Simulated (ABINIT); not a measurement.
# CuF2 (P4/mmm) in ABINIT: further runs

Aim: see how the results for CuF2 move with the level of theory and the settings. Levels: LDA, WC. Tasks: optical spectrum.

All numbers are computed with ABINIT 10.8.3 (patched build); they aren't measurements. Logs are shortened: lines on timing, memory, paths and dates and some standing lists are left out, and cuts for length are marked. The log counts tension as positive stress, the text compression.

## (1) The structure

It takes space group P4/mmm (No. 123, tetragonal). Conventional cell: a = 3.747 Å, b = 3.747 Å, c = 3.607 Å, α = 90.00°, β = 90.00°, γ = 90.00°. Around Cu (site symmetry 4/mmm) lie 4 F at 1.87 Å. F (site symmetry mmm) has 2 Cu at 1.87 Å as nearest neighbours.

The cell comes from a database or a generator and needn't be the stable form of this composition.

## (2) Optical spectrum, LDA

Input file run.abi:

```
# Datasets
ndtset 3

# Pseudopotentials
pp_dirpath "./"
pseudos "Cu.upf, F.upf"

# Structure
acell 3*1.0 Angstrom
rprim
     3.7470110000     0.0000000000     0.0000000000
     0.0000000000     3.7470110000     0.0000000000
     0.0000000000     0.0000000000     3.6073050000
ntypat 2
znucl 29 9
natom 3
typat 1 2 2
xred
            0.0            0.0            0.0
            0.0            1/2            0.0
            1/2            0.0            0.0

# Plane-wave basis
ecut 50.0

# k points
ngkpt 8 8 8
nshiftk 1
shiftk 0.5 0.5 0.5
istwfk *1

# Exchange and correlation
ixc 7

# Bands and occupations
occopt 3
tsmear 0.05 eV

# SCF cycle
nstep 80
diemix 0.3

# Output
iomode 3
prteig 0
prtebands 0

# Dataset 1: ground state
nband1 21
tolvrs1 1.0e-12
prtden1 1
prtwf1 0
kptopt1 1

# Dataset 2: empty bands at fixed density
iscf2 -3
getden2 1
nband2 32
nbdbuf2 4
tolwfr2 1.0e-12
nstep2 120
prtden2 0
kptopt2 1

# Dataset 3: wave functions and velocity matrix elements in the full zone
optdriver3 8
wfk_task3 "wfk_optics_fullbz"
getwfk3 2
nband3 28
kptopt3 1
prtevk3 1
inclvkb3 2
```

Input file optic.abi:

```
&FILES
 ddkfile_1 = 'runo_DS3_1_EVK.nc',
 ddkfile_2 = 'runo_DS3_2_EVK.nc',
 ddkfile_3 = 'runo_DS3_3_EVK.nc',
 wfkfile = 'runo_DS3_WFK.nc'
/
&PARAMETERS
 broadening = 0.005512,
 domega = 0.002,
 maxomega = 0.8,
 scissor = 0.000000,
 tolerance = 0.002
/
&COMPUTATIONS
 num_lin_comp = 2,
 lin_comp = 11,33,
 num_nonlin_comp = 0
/
```

Potentials or basis: PseudoDojo NC SR LDA v0.4 stringent.

On the command line:

```bash
$ abinit run.abi > log 2>&1
$ optic optic.abi > optic.log 2>&1
```

run.abo:

```text
.Version 10.8.3 of ABINIT
 DATASET    1 : space group P4/m m m (#123); Bravais tP (primitive tetrag.)
================================================================================
 Values of the parameters that define the memory need for DATASET  1.
     intxc =       0    ionmov =       0      iscf =       7    lmnmax =       6
     lnmax =       6     mgfft =      48  mpssoang =       3    mqgrid =    3001
     natom =       3  nloc_mem =       1    nspden =       1   nspinor =       1
    nsppol =       1      nsym =      16    n1xccc =    2501    ntypat =       2
    occopt =       3   xclevel =       1
       mpw =        5791          nfft =      103680          nkpt =          40
================================================================================
================================================================================
[... 13 lines left out ...]
 DATASET    3 : space group P4/m m m (#123); Bravais tP (primitive tetrag.)
================================================================================
 Values of the parameters that define the memory need for DATASET  3.
     intxc =       0    ionmov =       0      iscf =       7    lmnmax =       6
     lnmax =       6     mgfft =      48  mpssoang =       3    mqgrid =    3001
     natom =       3  nloc_mem =       1    nspden =       1   nspinor =       1
    nsppol =       1      nsym =      16    n1xccc =    2501    ntypat =       2
    occopt =       3   xclevel =       1
       mpw =        5791          nfft =      103680          nkpt =          40
================================================================================
================================================================================

--------------------------------------------------------------------------------
------------- Echo of variables that govern the present computation ------------
--------------------------------------------------------------------------------
 -outvars: echo values of preprocessed input variables --------
            acell      1.8897261259E+00  1.8897261259E+00  1.8897261259E+00 Bohr
              amu      6.35460000E+01  1.89984032E+01
           diemix      3.00000000E-01
             ecut      5.00000000E+01 Hartree
           getden1          0
           getden2          1
           getden3          0
           getwfk1          0
           getwfk2          0
           getwfk3          2
             iscf1          7
             iscf2         -3
             iscf3          7
              ixc           7
           jdtset        1    2    3
         kptrlatt        8    0    0      0    8    0      0    0    8
          kptrlen      5.45345480E+01
            natom           3
            nband1         21
            nband2         32
            nband3         28
           nbdbuf1          0
           nbdbuf2          4
           nbdbuf3          0
           ndtset           3
            ngfft          48      48      45
             nkpt          40
            nstep1         80
[... 345 lines left out ...]
   2.00000    0.00000    0.00000    0.00000    0.00000    0.00000    0.00000    0.00000
   0.00000    0.00000    0.00000    0.00000    0.00000    0.00000    0.00000    0.00000
 prteigrs : prtvol=0 or 1, do not print more k-points.

--- !EnergyTerms
iteration_state     : {dtset: 2, }
comment             : Components of total free energy in Hartree
kinetic             :  1.24384721624011E+02
hartree             :  1.14599226681012E+02
xc                  : -3.44826931946326E+01
Ewald energy        : -1.02496114639853E+02
psp_core            :  2.94229375390416E+00
local_psp           : -3.05158728686796E+02
non_local_psp       : -4.20297299231192E+01
internal            : -2.42241024385474E+02
'-kT*entropy'       : -2.30689711204752E-04
total_energy        : -2.42241255075185E+02
...

--- !EnergyTermsDC
iteration_state     : {dtset: 2, }
comment             : '"Double-counting" decomposition of free energy'
band_energy         : -3.00258841612247E+01
Ewald energy        : -1.02496114639853E+02
psp_core            :  2.94229375390416E+00
xc_dc               : -1.12661318588691E+02
internal            : -2.42241023635864E+02
'-kT*entropy'       : -2.30689711204752E-04
total_energy_dc     : -2.42241254325576E+02
...

================================================================================
== DATASET  3 ==================================================================

--- !DatasetInfo
iteration_state: {dtset: 3, }
dimensions: {natom: 3, nkpt: 40, mband: 28, nsppol: 1, nspinor: 1, nspden: 1, mpw: 5791, }
cutoff_energies: {ecut:  50.0, pawecutdg:  -1.0, }
electrons: {nelect:   3.30000000E+01, charge:   0.00000000E+00, occopt:   3.00000000E+00, tsmear:   1.83746611E-03, }
meta: {optdriver: 8, wfk_task: 7, }
...

 mkfilename : getwfk/=0, take file _WFK from output of DATASET   2.

 Exchange-correlation functional for the present dataset will be:
  LDA: Perdew-Wang 92 LSD fit to Ceperley-Alder data - ixc=7
  J.P.Perdew and Y.Wang, PRB 45, 13244 (1992)

--------------------------------------------------------------------------------

 Computation of velocity matrix elements (DDK)

 Parameters extracted from the Abinit header:
    ecut:     50.0
    nkpt:    512
    mband:   32
    nsppol:  1
    nspinor: 1
    useylm:  0
    inclvkb: 2
    bmin: 1, bmax: 32
    Computing diagonal and off-diagonal matrix elements
    Between band index bmin: 1, bmax: 32

== END DATASET(S) ==============================================================
================================================================================

 -outvars: echo values of variables after computation  --------
            acell      1.8897261259E+00  1.8897261259E+00  1.8897261259E+00 Bohr
           etotal1    -2.4224125433E+02
           etotal2    -2.4224125433E+02
           etotal3     0.0000000000E+00
            fcart1    -0.0000000000E+00 -0.0000000000E+00 -0.0000000000E+00
                      -0.0000000000E+00 -0.0000000000E+00 -0.0000000000E+00
                      -0.0000000000E+00 -0.0000000000E+00 -0.0000000000E+00
            fcart3     0.0000000000E+00  0.0000000000E+00  0.0000000000E+00
                       0.0000000000E+00  0.0000000000E+00  0.0000000000E+00
                       0.0000000000E+00  0.0000000000E+00  0.0000000000E+00
            rprim      3.7470110000E+00  0.0000000000E+00  0.0000000000E+00
                       0.0000000000E+00  3.7470110000E+00  0.0000000000E+00
                       0.0000000000E+00  0.0000000000E+00  3.6073050000E+00
           strten1     3.3713723552E-04  3.3713723552E-04  3.5617448360E-05
                       0.0000000000E+00  0.0000000000E+00  0.0000000000E+00
           strten3     0.0000000000E+00  0.0000000000E+00  0.0000000000E+00
                       0.0000000000E+00  0.0000000000E+00  0.0000000000E+00
           xangst      0.0000000000E+00  0.0000000000E+00  0.0000000000E+00
                       0.0000000000E+00  1.8735055000E+00  0.0000000000E+00
                       1.8735055000E+00  0.0000000000E+00  0.0000000000E+00
             xred      0.0000000000E+00  0.0000000000E+00  0.0000000000E+00
                       0.0000000000E+00  5.0000000000E-01  0.0000000000E+00
                       5.0000000000E-01  0.0000000000E+00  0.0000000000E+00
 Calculation completed.
```

Run time: 9.3 min. Hardware: 1 thread of Arm Neoverse V1, shared host; peak memory 1.6 GiB.

What came out:

```
Free energy : -6591.7203 eV
Pressure    : -7.0 GPa
```

Dielectric function (mean over the directions given):
| energy (eV) | real part | imaginary part |
| --- | --- | --- |
| 0.33 | 3.10 | 0.56 |
| 0.76 | 3.35 | 0.64 |
| 1.31 | 2.38 | 1.75 |
| 1.74 | 1.42 | 0.84 |
| 2.29 | 1.83 | 0.39 |
| 2.83 | 1.83 | 0.29 |
| 3.27 | 1.99 | 0.12 |
| 3.81 | 2.27 | 0.10 |
| 4.25 | 2.56 | 0.20 |
| 4.79 | 2.41 | 0.88 |
| 5.33 | 2.57 | 0.77 |
| 5.77 | 2.23 | 1.55 |
| 6.31 | 2.23 | 1.32 |
| 6.75 | 1.70 | 1.96 |
| 7.29 | 0.62 | 1.24 |
| 7.84 | 1.20 | 0.51 |
| 8.27 | 1.40 | 0.61 |
| 8.82 | 1.47 | 0.60 |
| 9.36 | 1.63 | 0.67 |
| 9.80 | 1.56 | 0.91 |
| 10.34 | 1.45 | 0.64 |
| 10.78 | 1.45 | 0.73 |
| 11.32 | 1.60 | 0.80 |
| 11.86 | 1.47 | 0.83 |
| 12.30 | 1.50 | 0.94 |
| 12.84 | 1.26 | 0.96 |
| 13.28 | 1.17 | 0.83 |
| 13.82 | 1.17 | 0.87 |
| 14.37 | 1.19 | 0.71 |
| 14.80 | 1.23 | 0.83 |
| 15.35 | 1.28 | 0.88 |
| 15.89 | 1.10 | 0.95 |
| 16.33 | 1.09 | 0.86 |
| 16.87 | 0.88 | 0.78 |
| 17.31 | 1.10 | 0.73 |
| 17.85 | 0.94 | 0.85 |
| 18.39 | 1.05 | 0.86 |
| 18.83 | 0.83 | 0.83 |
| 19.38 | 0.72 | 0.83 |
| 19.92 | 0.71 | 0.56 |

Caveat: the intraband (Drude) term is left out; spectra need much finer meshes, so this one isn't converged; independent-particle spectra lack excitons; the run has no spin polarisation.

[end of part 1 of 2]
